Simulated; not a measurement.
# CrN (P-6m2): notebook

Runs on CrN. Level: LDA. Tasks: single point, equation of state.

All numbers are computed with an electronic-structure code; they aren't measurements. Logs are shortened: lines on timing, memory, paths and dates and some standing lists are left out, and cuts for length are marked.

## (1) Starting point

It takes space group P-6m2 (No. 187, hexagonal). The conventional cell has a = 2.672 Å, b = 2.672 Å, c = 2.579 Å, α = 90.00°, β = 90.00°, γ = 120.00°. Cr (site symmetry -6m2) is surrounded by 6 N at 2.01 Å. Around N (site symmetry -6m2) lie 6 Cr at 2.01 Å.

The cell comes from a database or a generator and needn't be the stable form of this composition.

## (2) Single point, LDA, collinear spin, ferromagnetic start, 7.49 Å³/atom (volume scaled by 0.94)

File input.yaml:

```yaml
crystal:
  lattice:
    - [2.6172441252, 0.0, 0.0]
    - [-1.3086220626, 2.2665999003, 0.0]
    - [0.0, 0.0, 2.5262968163]
  atoms:
    - { symbol: Cr, position: [0.6666666667, 0.3333333333, 0.5], spin: 3.0 }
    - { symbol: "N", position: [0.3333333333, 0.6666666667, 0.0] }
hamiltonian:
  xc: lda
  pseudopotentials: { kind: paw }
magnetization:
  spin_polarized: true
kpoints:
  mp_grid: { grid: [11, 11, 10] }
scf:
  occupations: { method: fermi_dirac, width: 0.05 }
output:
  forces: true
  stress: true
  eigenvalues: true
```

Potentials or basis: built-in PAW.

Started as:

```sh
dft run input.yaml --threads 2 --pin off --max-ram 5632MiB --backend cpu --events-out ev --progress --plain --runs-dir out
```

Standard output:

```text
Warning: RAYON_NUM_THREADS=2 ignored (pool sized by the plan → 2); use --threads N
Engine: dft, aarch64-unknown-linux-gnu
Pseudopotentials: kind: paw
Pseudopotential: Cr, paw, valence charge 14, recommended cutoff 420 eV (normal), Cr.paw
Pseudopotential: N, paw, valence charge 5, recommended cutoff 420 eV (normal), N.paw
Functional definition: SPW92
  exchange = slater_x
  correlation = pw_c
Crystal: 2 atoms, lattice volume = 14.987 Å³
Basis set: ecut = 420 eV, 315 PW (Γ)
Bands: 15, of which v1, the nominal top of the filled ones, is band 10 counted from 1 (9 counted from 0)
Symmetry: 12 space group operations
Space group: P-6m2 (ITA 187), of the structure as read, at distance tolerance 2.5e-5 Å
Magnetic group: BNS 187.209 (UNI 1439), of the structure as read, at distance tolerance 2.5e-5 Å
k-points: 96 of 1210 (time reversal used)
Non-local potential: Cr, projectors of the file, l = 0: 3, l = 1: 2, l = 2: 3, l = 3: 1
Non-local potential: N, projectors of the file, l = 0: 2, l = 1: 2, l = 2: 1
PAW form: soft (Blöchl's): semilocal exchange-correlation on the pseudo side does not see the compensation charge
PAW frozen core: Cr, regenerated for the run's functional, and the local potential with it (the file was generated under x = pbe(κ = 0.804, μ = 0.2195149727645171), c = pbe(β = 0.06672455060314922))
PAW frozen core: N, regenerated for the run's functional, and the local potential with it (the file was generated under x = pbe(κ = 0.804, μ = 0.2195149727645171), c = pbe(β = 0.06672455060314922))
PAW one-centre angular grid: Cr, 590 points (default); XC on 64 Gauss nodes
PAW one-centre angular grid: N, 110 points (default); XC on 64 Gauss nodes
Initial density: superposition of atomic densities (chi_scale 0.1, normalization cell, long waves kept (reshape's long-wave potential 0.00 eV rms))
Starting moments: Σ|m| = 3 μB on 1 of 2 sites
Initial wavefunctions: pseudopotential atomic-orbital guess
Functional: x = slater, c = lda
SCF iter   1: F=—  HF=-3702.013131 eV  |F-HF|=—  |Δ(HF+E_count)|=         —  Δρ=2.82e-1 (↑2.82e-1 ↓1.30e-1)  dr2=6.05e0  dr2_m=5.19e0  M=0.230 μB ∫|m|=0.264 μB  β_m=0.30  ethr=3.10e-3  ⟨swp⟩=3.8  Hψ=12338  notcnv=0
Mixer restart at iter 1: flushing history
preconditioner: auto → none  [metal: Δε(μ)=0.015 eV  Ē_g=13.769 eV  σ=0.050 eV  W_gap=0.08  n_scr=8 (ndim 8)  ℏωp=31.8 eV  f_vac=0.000  D(μ)=1.30/eV (n_scr^D=20)  sad-step TF]
SCF iter   2: F=—  HF=-3699.420313 eV  |F-HF|=—  |Δ(HF+E_count)|=    2.59e0  Δρ=1.74e-1 (↑1.74e-1 ↓1.06e-1)  dr2=1.28e0  dr2_m=2.55e0  M=0.216 μB ∫|m|=0.257 μB  β_m=0.54  ethr=3.10e-3  ⟨swp⟩=3.1  Hψ=7046  notcnv=0  defer=68
SCF iter   3: F=—  HF=-3698.592549 eV  |F-HF|=—  |Δ(HF+E_count)|=   8.28e-1  Δρ=5.81e-2 (↑5.81e-2 ↓2.38e-2)  dr2=3.90e-1  dr2_m=1.86e-1  M=0.103 μB ∫|m|=0.130 μB  β_m=0.53  ethr=3.10e-3  ⟨swp⟩=2.0  Hψ=5215  notcnv=0  defer=51
[... 8 lines left out ...]
SCF iter  12: F=-3698.528533 eV  HF=-3698.528533 eV  |F-HF|=6.59e-11  |Δ(HF+E_count)|=  9.55e-12  Δρ=4.53e-7 (↑4.53e-7 ↓2.74e-7)  dr2=7.21e-11  dr2_m=2.11e-12  M=0.000 μB ∫|m|=0.000 μB  ethr=1.00e-12  ⟨swp⟩=1.8  Hψ=8381  notcnv=0
SCF 1 converged in 12 iterations: F = -3698.528533 eV  dr2 = 7.21e-11
WARN: the starting moments were not kept: the SCF closed with an absolute magnetisation of 1.9e-6 μB, where they sum to 3 μB in size (1 site). That is at most 0.1 of that sum. Measured as dr2_m measures the in/out step, that magnetisation stands 2.2e-12 eV from none, at or under the dr2_threshold of 1.0e-7 eV: it is no larger than a step whose dr2_m would equal this threshold. The system may hold no moment; this SCF shows only that its start led to no more than that. To try another start: raise the starting moments (crystal.atoms[].spin, magnetization.per_species, magnetization.initial_magnetization, or on a non-collinear deck that types none of these the spinor_matrix: blocks that start its atoms; where the total moment is fixed, keep their sum and leave initial_magnetization as it is; typed ones take the place of any that the run laid by itself, positive ones on a crystal's lanthanoids without a Hubbard term where scf.initial_density.shell_occupations: [] is typed) or, if the notice of its spin-set hold's release reads "site moments contracting" or "site moments show no strong build", lengthen the hold (scf.mixing.spin_hold: { on: { confirm: 4 } }). Each may lead to a state that holds a moment. A second SCF, from the converged charge density, with the starting moments and any scf.initial_density.shell_occupations laid on it anew, would have followed, and was not run: the deck does not ask for one (magnetization.retry_lost_moments is false, the default). To let it run, set magnetization.retry_lost_moments: true and run the deck again, where that key's refused combinations let it; where memory then withholds it, that run's warning says so.
SCF converged after 12 iterations
Magnetization: 0.0000 μB (9.5000 up, 9.5000 down)
Absolute magnetization: 0.0000 μB (∫|ρ↑−ρ↓|, with the PAW one-centre terms)
Spin contamination: 0.0000 ħ² per cell (⟨S²⟩ above its minimum at these occupations)
Per-site moments (μB) at R_I (Å): [(1.0772987456298006e-6, 0.8124120395199768), (-5.453627554414137e-7, 0.8124120395199768)]
Free energy (F): -3698.528533 eV
Harris-Foulkes:  -3698.528533 eV  (|F-HF|=6.59e-11)
Internal energy: -3698.517767 eV  (E = F + TS)
E sigma→0 (E₀):  -3698.523150 eV
Entropy (-TS):   -0.010766 eV (-5.383 meV/atom)
Fermi energy:    20.836191 eV
--- Per-component energies (eV) ---
  E_band       = -87.709759
  E_kinetic    = 479.987079
  E_local      = -1248.935667  (includes V_loc(G=0)·N_el)
  E_nonlocal   = 130.521980
  E_hartree    = 534.088194
  E_xc         = -200.705367
  E_vxc        = -257.253847  (∫ρ·V_xc dr)
  E_paw        = -1259.147543  (= ΣΔE_a)
  E_vpaw       = -260.206448  (= ΣTr[D̂ρ^β])
  E_aug_tail   = 0.000504  (compensation charges beyond the density's cutoff)
  E_ewald      = -2134.772114
  E_core_change = 0.445169  (= ΣΔE_core)
  E_smearing   = -0.010766  (= −TS)
  E_closure    = 0.000000  (closes the sum)
  Σ components = -3698.528533   (vs F -3698.528533, Δ=0.00e0)
--- Forces (eV/Å), atoms counted from 1 ---
  atom   1  Cr    -0.00000000     0.00000000     0.00000000
  atom   2  N      0.00000000     0.00000000     0.00000000
  max |Σ_I F_I| component: 1.48e-16 eV/Å
--- Stress (GPa, compression-positive) ---
        5.812102       0.000000      -0.000000
        0.000000       5.812102       0.000000
       -0.000000       0.000000      11.807715
  P = ⅓ Tr σ = 7.8106 GPa (78.106 kbar)
--- Band table (eV; the first three rows and the last of 192) ---
  k-point 0 ↑: bands = ["-51.2534", "-22.8647", "-22.5771", "-22.5771", "1.7511", "15.8568", "15.8568", "16.3437", "18.1609", "21.1721", "21.1721", "23.3827", "23.3827", "27.4883", "36.7932"]
  k-point 1 ↑: bands = ["-51.2454", "-22.9296", "-22.5714", "-22.5714", "1.9520", "15.7044", "15.9524", "15.9524", "18.5599", "20.7997", "20.7997", "23.5179", "23.5179", "27.7504", "37.1337"]
  k-point 2 ↑: bands = ["-51.2246", "-23.0975", "-22.5564", "-22.5564", "2.5168", "14.3122", "16.2070", "16.2070", "19.4065", "20.0860", "20.0860", "23.5764", "23.5764", "28.4337", "37.3926"]
  k-point 95 ↓: bands = ["-51.0585", "-23.3398", "-22.9867", "-22.8594", "5.2236", "11.7874", "12.9315", "15.8180", "19.1763", "21.9995", "22.8332", "23.7869", "25.5903", "29.4786", "33.7782"]
```

Wall time 4.2 s (2 threads of Arm Neoverse V1, shared host); peak memory 0.32 GiB.

Results:

| Property | Result |
| --- | --- |
| Free energy | -3698.5285 eV |
| Pressure | 7.8 GPa |
| Band gap on the k mesh | none (metal or under the smearing width) |
| Net moment | 0.00 μB per cell |
| Absolute moment | 0.00 μB per cell |

Caveat: the starting moments collapsed, and a magnetic state may lie lower; the pressure holds a Pulay correction of +1.0 GPa for the finite cutoff; the PAW data sets come from PBE, with cores solved anew for the run's functional, which leaves a small shift of forces and pressure; the starting moments weren't kept.

## (3) Single point, LDA, collinear spin, ferromagnetic start, 7.65 Å³/atom (volume scaled by 0.96)

input.yaml: that of step 2 with these lines changed.

```diff
@@ -2,5 +2,5 @@
   lattice:
-    - [2.6172441252, 0.0, 0.0]
-    - [-1.3086220626, 2.2665999003, 0.0]
-    - [0.0, 0.0, 2.5262968163]
+    - [2.6356760291, 0.0, 0.0]
+    - [-1.3178380146, 2.2825623974, 0.0]
+    - [0.0, 0.0, 2.5440882252]
   atoms:
@@ -21 +21,5 @@
   eigenvalues: true
+  write_density: true
+  write_potential: true
+  elf: true
+  volumetric_format: npy
```

Potentials or basis: built-in PAW.

Started as:

```sh
dft run input.yaml --threads 2 --pin off --max-ram 5632MiB --backend cpu --events-out ev --progress --plain --runs-dir out
```

Wall time 5 s (2 threads of Arm Neoverse V1, shared host); peak memory 0.32 GiB.

Results (log left out):

```yaml
Free_energy: -3698.5350 eV
Pressure: -1.3 GPa
Band_gap_on_the_k_mesh: none (metal or under the smearing width)
Net_moment: 0.00 μB per cell
Absolute_moment: 0.00 μB per cell
```

Caveat: the starting moments collapsed, and a magnetic state may lie lower; the pressure holds a Pulay correction of +1.0 GPa for the finite cutoff; the PAW data sets come from PBE, with cores solved anew for the run's functional, which leaves a small shift of forces and pressure; the starting moments weren't kept.

## (4) Single point, LDA, collinear spin, ferromagnetic start, 7.81 Å³/atom (volume scaled by 0.98)

input.yaml: that of step 3 with these lines changed.

```diff
@@ -2,5 +2,5 @@
   lattice:
-    - [2.6356760291, 0.0, 0.0]
-    - [-1.3178380146, 2.2825623974, 0.0]
-    - [0.0, 0.0, 2.5440882252]
+    - [2.6538536796, 0.0, 0.0]
+    - [-1.3269268398, 2.2983047045, 0.0]
+    - [0.0, 0.0, 2.5616342157]
   atoms:
@@ -21,5 +21 @@
   eigenvalues: true
-  write_density: true
-  write_potential: true
-  elf: true
-  volumetric_format: npy
```

Started as:

```sh
dft run input.yaml --threads 2 --pin off --max-ram 5632MiB --backend cpu --events-out ev --progress --plain --runs-dir out
```

Run time: 4.2 s. Hardware: 2 threads of Arm Neoverse V1, shared host; peak memory 0.32 GiB.

It converged, with:

```yaml
Free_energy: -3698.5242 eV
Pressure: -9.4 GPa
Band_gap_on_the_k_mesh: none (metal or under the smearing width)
Net_moment: 0.00 μB per cell
Absolute_moment: 0.00 μB per cell
```

Caveat: the starting moments collapsed, and a magnetic state may lie lower; the pressure holds a Pulay correction of +0.9 GPa for the finite cutoff; the PAW data sets come from PBE, with cores solved anew for the run's functional, which leaves a small shift of forces and pressure; the starting moments weren't kept.

## (5) Single point, LDA, collinear spin, ferromagnetic start, 7.97 Å³/atom

input.yaml: that of step 4 with these lines changed.

```diff
@@ -2,5 +2,5 @@
   lattice:
-    - [2.6538536796, 0.0, 0.0]
-    - [-1.3269268398, 2.2983047045, 0.0]
-    - [0.0, 0.0, 2.5616342157]
+    - [2.6717856673, 0.0, 0.0]
+    - [-1.3358928337, 2.3138342614, 0.0]
+    - [0.0, 0.0, 2.57894308]
   atoms:
@@ -21 +21,5 @@
   eigenvalues: true
+  write_density: true
+  write_potential: true
+  elf: true
+  volumetric_format: npy
```

Started as:

```sh
dft run input.yaml --threads 2 --pin off --max-ram 5632MiB --backend cpu --events-out ev --progress --plain --runs-dir out
```

Wall time 5.1 s (2 threads of Arm Neoverse V1, shared host); peak memory 0.32 GiB.

Results (log left out):

```yaml
Free_energy: -3698.4982 eV
Pressure: -16.6 GPa
Band_gap_on_the_k_mesh: none (metal or under the smearing width)
Net_moment: 0.00 μB per cell
Absolute_moment: 0.00 μB per cell
```

Caveat: the starting moments collapsed, and a magnetic state may lie lower; the pressure holds a Pulay correction of +0.9 GPa for the finite cutoff; the PAW data sets come from PBE, with cores solved anew for the run's functional, which leaves a small shift of forces and pressure; the starting moments weren't kept.

## (6) Single point, LDA, collinear spin, ferromagnetic start, 8.13 Å³/atom (volume scaled by 1.02)

input.yaml: that of step 5 with these lines changed.

```diff
@@ -2,5 +2,5 @@
   lattice:
-    - [2.6717856673, 0.0, 0.0]
-    - [-1.3358928337, 2.3138342614, 0.0]
-    - [0.0, 0.0, 2.57894308]
+    - [2.6894801278, 0.0, 0.0]
+    - [-1.3447400639, 2.3291581137, 0.0]
+    - [0.0, 0.0, 2.596022671]
   atoms:
```

Potentials or basis: built-in PAW.

Started as:

```sh
dft run input.yaml --threads 2 --pin off --max-ram 5632MiB --backend cpu --events-out ev --progress --plain --runs-dir out
```

Wall time 5.2 s (2 threads of Arm Neoverse V1, shared host); peak memory 0.32 GiB.

It converged, with:

```yaml
Free_energy: -3698.4586 eV
Pressure: -23.1 GPa
Band_gap_on_the_k_mesh: none (metal or under the smearing width)
Net_moment: 0.00 μB per cell
Absolute_moment: 0.00 μB per cell
```

Caveat: the starting moments collapsed, and a magnetic state may lie lower; the pressure holds a Pulay correction of +0.9 GPa for the finite cutoff; the PAW data sets come from PBE, with cores solved anew for the run's functional, which leaves a small shift of forces and pressure; the starting moments weren't kept.

## (7) Single point, LDA, collinear spin, ferromagnetic start, 8.29 Å³/atom (volume scaled by 1.04)

input.yaml: that of step 6 with these lines changed.

```diff
@@ -2,5 +2,5 @@
   lattice:
-    - [2.6894801278, 0.0, 0.0]
-    - [-1.3447400639, 2.3291581137, 0.0]
-    - [0.0, 0.0, 2.596022671]
+    - [2.7069447738, 0.0, 0.0]
+    - [-1.353472387, 2.3442829408, 0.0]
+    - [0.0, 0.0, 2.6128804334]
   atoms:
```

Started as:

```sh
dft run input.yaml --threads 2 --pin off --max-ram 5632MiB --backend cpu --events-out ev --progress --plain --runs-dir out
```

It took 5.2 s on 2 threads of Arm Neoverse V1, shared host; peak memory 0.33 GiB.

The run converged. Its results:

```
Free energy            : -3698.4067 eV
Pressure               : -28.9 GPa
Band gap on the k mesh : none (metal or under the smearing width)
Net moment             : 0.00 μB per cell
Absolute moment        : 0.00 μB per cell
```

Caveat: the starting moments collapsed, and a magnetic state may lie lower; the pressure holds a Pulay correction of +0.8 GPa for the finite cutoff; the PAW data sets come from PBE, with cores solved anew for the run's functional, which leaves a small shift of forces and pressure; the starting moments weren't kept.

## (8) Single point, LDA, collinear spin, ferromagnetic start, 8.45 Å³/atom (volume scaled by 1.06)

input.yaml: that of step 7 with these lines changed.

```diff
@@ -2,5 +2,5 @@
   lattice:
-    - [2.7069447738, 0.0, 0.0]
-    - [-1.353472387, 2.3442829408, 0.0]
-    - [0.0, 0.0, 2.6128804334]
+    - [2.7241869251, 0.0, 0.0]
+    - [-1.3620934626, 2.3592150819, 0.0]
+    - [0.0, 0.0, 2.6295234327]
   atoms:
```

Started as:

```sh
dft run input.yaml --threads 2 --pin off --max-ram 5632MiB --backend cpu --events-out ev --progress --plain --runs-dir out
```

It took 5.4 s on 2 threads of Arm Neoverse V1, shared host; peak memory 0.33 GiB.

The run converged. Its results:

| Item | Value |
| --- | --- |
| Free energy | -3698.3439 eV |
| Pressure | -34.1 GPa |
| Band gap on the k mesh | none (metal or under the smearing width) |
| Net moment | 0.00 μB per cell |
| Absolute moment | 0.00 μB per cell |

Caveat: the starting moments collapsed, and a magnetic state may lie lower; the pressure holds a Pulay correction of +0.8 GPa for the finite cutoff; the PAW data sets come from PBE, with cores solved anew for the run's functional, which leaves a small shift of forces and pressure; the starting moments weren't kept.

## (9) Equation of state, LDA, collinear spin, ferromagnetic start

Potentials or basis: built-in PAW.

No new run: the results of the series are fitted here.

What came out:

| Quantity | Value |
| --- | --- |
| Equilibrium volume | 7.63 Å³/atom |
| Bulk modulus at fixed shape and positions | 418 GPa |
| Pressure derivative of the bulk modulus | 4.4 |

Energy against volume, from the lowest point:
| volume (Å³/atom) | energy (meV/atom) |
| --- | --- |
| 7.493 | 3.22 |
| 7.653 | 0.00 |
| 7.812 | 5.36 |
| 7.972 | 18.38 |
| 8.131 | 38.19 |
| 8.290 | 64.13 |
| 8.450 | 95.55 |

Caveat: the cell was scaled at fixed shape and fractional positions, which overstates the stiffness of a crystal with free parameters, most of all of layers and chains.
